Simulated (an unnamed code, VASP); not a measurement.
**HgSe in VASP and in the unnamed code**

```
Hg Se
1.0
     0.00000    3.03900    3.03900
     3.03900    0.00000    3.03900
     3.03900    3.03900    0.00000
Hg Se
1 1
Direct
  0.00000 0.00000 0.00000
  0.75000 0.75000 0.75000
```

Alike in both runs: task relaxation of cell and atoms; functional PBEsol; dispersion D3(BJ); k mesh 8 × 8 × 8; occupations fermi-dirac, width 0.05 eV; no spin polarisation.

|  | VASP | unnamed code |
| --- | --- | --- |
| version | VASP 6.6.1 | unnamed code |
| potentials or method | VASP PAW PBE potentials, release 64 (Hg, Se) | unnamed-code PAW |
| plane-wave cutoff (eV) | 600 | 420 |
| valence electrons in the cell | 18 | 36 |

|  | VASP | unnamed code | unnamed code less VASP |
| --- | --- | --- | --- |
| relaxed volume (Å³/atom) | 28.12 | 27.93 | -0.196 |
| relaxed cell length with the largest relative difference (Å) | 4.301 | 4.291 | -0.0100 |

The two sets of potentials don't hold the same shells in valence.

Caveats: the PAW data sets were made with another functional, which shifts forces and pressure a little (VASP); pairwise dispersion overbinds metals, which lowers pressure and volume (VASP); the plane-wave basis is chosen anew once the cell has moved, so the energies of steps on either side of that aren't comparable (unnamed code); the PAW data sets come from PBE, with cores solved anew for the run's functional, which leaves a small shift of forces and pressure (unnamed code). The runs have no spin-orbit coupling, so splittings on Hg are missing.

Cost of the runs:

- unnamed code: 12 s of wall time on 2 threads of an Intel Xeon at 2.5 GHz (Skylake/Cascade Lake), started by `dft run input.yaml --threads 2 --pin off --max-ram 5632MiB --backend cpu --events-out ev --progress --plain --runs-dir out`.

Each run was timed once on a host shared with other jobs, which can slow it. The unnamed code's time covers its whole relaxation, of 4 steps. The unnamed code was a development build. These times show the scale of the cost.
